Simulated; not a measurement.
Runs of the program on AlAs. It takes space group P6_3mc (No. 186, hexagonal). Conventional cell: a = 4.002 Å, b = 4.002 Å, c = 6.578 Å, α = 90.00°, β = 90.00°, γ = 120.00°. As (site symmetry 3m) has 4 Al at 2.45 to 2.46 Å as nearest neighbours. Al (site symmetry 3m) is surrounded by 4 As at 2.45 to 2.46 Å. Measurements of this composition are mostly on another form, of space group No. 216.

```csv
level,cutoff (eV),gap on the mesh (eV),pressure (GPa),largest force (eV/Å)
PBEsol,234,1.66,(a),0.01
LDA,235,1.66,(b),-
PBE,234,1.75,2.1,0.01
r2SCAN,234,2.13,0.3,0.01
```

Alike in all rows: task band structure; potentials or basis all-electron LAPW, scalar-relativistic; no spin polarisation; cell as given; k mesh 8 × 8 × 4; smearing fermi-dirac 0.05 eV; basis error allowed 0.002 eV/atom.

Q: Estimate the missing entries.

A: (a) 0.1; (b) -1.7.

A k mesh can miss the band edges, and the runs leave out spin-orbit coupling on As.

Wall times with 4 atoms in the input: LDA band structure, 38 s; PBE band structure, 38 s; PBEsol band structure, 38 s; r2SCAN band structure, 41 s. They ran on 2 threads of Arm Neoverse V1. Each time covers all that its run computed. The hosts were shared, and the program was a development build.
